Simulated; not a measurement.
# Relaxing thulium (hcp)

The calculation used DFT, PBE, plane waves (420 eV) with PAW, scalar-relativistic.

k-point mesh 10×10×6, Fermi-Dirac smearing 0.05 eV, starting moments 2.00, -2.00 μB. Cell and atoms relax.

Starting structure:

```yaml
crystal:
  lattice:
    - [3.53750, 0.00000, 0.00000]
    - [-1.76875, 3.06356, 0.00000]
    - [0.00000, 0.00000, 5.55460]
  atoms:
    - { symbol: Tm, position: [0.33333, 0.66667, 0.25000] }
    - { symbol: Tm, position: [0.66667, 0.33333, 0.75000] }
```

Q: The pressure at the start is 3.6 GPa. By how much does the volume change?

A: From 30.10 to 34.88 Å³ per atom, 15.9 %. The final cell has a = 3.659 Å, c = 6.017 Å (c/a = 1.644).

Q: How much energy does the relaxation gain?

A: 55.9 meV per atom.

Q: Which magnetic state does it end in?

A: antiferromagnetic, largest moment 1.27 μB in the atomic sphere; moments 1.27, -1.27 μB.

Real thulium is trivalent; semilocal functionals lean to a larger, divalent-like cell.

Open f shells have many self-consistent states, so the state found may not be the lowest.

Cost: the PBE relaxation behind this (2 atoms in its input) took 73 s of wall time on 4 threads (processor not recorded). The program was a development build.
